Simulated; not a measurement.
Input and command of a calculation (plane waves; scalar-relativistic PAW potentials unless the input names others):

```yaml
crystal:
  lattice:
    - [0.0, 3.2383942558, 3.2383942558]
    - [3.2383942558, 0.0, 3.2383942558]
    - [3.2383942558, 3.2383942558, 0.0]
  atoms:
    - { symbol: In, position: [0.224782445, 0.2637972601, 0.2883032904] }
    - { symbol: In, position: [0.746796887, 0.7213032087, 0.7211552602] }
    - { symbol: Pt, position: [0.028420668, 0.0148995312, -0.0094585506] }
basis:
  ecutwfc: 420
  ecutrho_ratio: 2
kpoints:
  mp_grid: { grid: [10, 10, 10] }
hamiltonian:
  xc: pbe
scf:
  occupations: { method: gaussian, width: 0.15 }
  max_iter: 100
output:
  forces: true
  eigenvalues: true
  stress: true
```

```bash
dft run input.yaml --threads 1 --pin off --max-ram 2560MiB --backend cpu --events-out ev --progress --plain --runs-dir out
```

Abridged log:
```
Warning: basis.ecutrho_ratio = 2 (ecutrho = 840 eV) is below the records' recommended 1680 eV
Basis set: ecut = 420 eV, 1363 PW (Γ), exchange–correlation on 60×60×60 points (8 copies of the dense FFT grid, shifted against one another)
Bands: 27, of which v1, the nominal top of the filled ones, is band 22 counted from 1 (21 counted from 0)
Symmetry: 1 space group operations
k-points: 504 of 1000 (time reversal used)
SCF iter   1: F=—  HF=-23719.771971 eV  |F-HF|=—  |Δ(HF+E_count)|=         —  Δρ=1.42e-3  dr2=1.24e-3  ethr=1.77e-3  ⟨swp⟩=5.7  Hψ=54713  notcnv=0
SCF iter   2: F=—  HF=-23719.772775 eV  |F-HF|=—  |Δ(HF+E_count)|=   8.04e-4  Δρ=8.77e-4  dr2=6.60e-4  ethr=2.82e-6  ⟨swp⟩=2.4  Hψ=28702  notcnv=0
SCF iter   3: F=—  HF=-23719.772633 eV  |F-HF|=—  |Δ(HF+E_count)|=   1.43e-4  Δρ=1.89e-4  dr2=2.54e-5  ethr=1.50e-6  ⟨swp⟩=3.0  Hψ=24372  notcnv=0
SCF iter   4: F=—  HF=-23719.772636 eV  |F-HF|=—  |Δ(HF+E_count)|=   3.42e-6  Δρ=2.91e-5  dr2=6.46e-7  ethr=5.77e-8  ⟨swp⟩=2.7  Hψ=22965  notcnv=0
SCF iter   5: F=-23719.772636 eV  HF=-23719.772636 eV  |F-HF|=2.84e-8  |Δ(HF+E_count)|=   2.94e-7  Δρ=1.02e-5  dr2=8.27e-8  ethr=1.47e-9  ⟨swp⟩=2.0  Hψ=22448  notcnv=0
SCF iter   6: F=-23719.772636 eV  HF=-23719.772636 eV  |F-HF|=2.60e-9  |Δ(HF+E_count)|=   2.91e-9  Δρ=2.51e-6  dr2=4.63e-9  ethr=1.88e-10  ⟨swp⟩=3.8  Hψ=56541  notcnv=0
SCF 1 converged in 6 iterations: F = -23719.772636 eV  dr2 = 4.63e-9
SCF converged after 6 iterations
Free energy (F): -23719.772636 eV
Harris-Foulkes:  -23719.772636 eV  (|F-HF|=2.60e-9)
Internal energy: -23719.760064 eV  (E = F + TS)
E sigma→0 (E₀):  -23719.766350 eV
Entropy (-TS):   -0.012573 eV (-4.191 meV/atom)
Fermi energy:    12.729149 eV
--- Forces (eV/Å), atoms counted from 1 ---
  atom   1  In    -1.37043233    -0.52985659     0.50212119
  atom   2  In     1.16147786     0.25133881     0.55329603
  atom   3  Pt     0.20893790     0.27849850    -1.05537146
--- Stress (GPa, compression-positive) ---
        5.332771      -0.607154      -1.858480
       -0.607154       3.221725      -4.178963
       -1.858480      -4.178963       1.781264
  P = ⅓ Tr σ = 3.4453 GPa (34.453 kbar)
settings of this run that can trade accuracy for cost: basis.ecutrho_ratio < 4. Do not mix this run's numbers with those of runs without the same settings; the input reference describes each key
```

One setting here is unusual or wrong in general: a density cutoff too low for products of the waves, which reach up to 4 times the waves' cutoff (basis.ecutrho_ratio: not typed → 2). For this cell it did little harm to the result: the run converged in 6 SCF iterations (reference: 6) with an energy at zero smearing 0.18 meV/atom below the reference's, pressure 3.45 GPa, largest force 1.553 eV/Å, no gap on the mesh. A reference run from the same start on usual settings converged with pressure 3.41 GPa, largest force 1.553 eV/Å, no gap on the mesh.

It took 100 s on 1 thread of Arm Neoverse V1 (shared host), peak memory 0.96 GiB.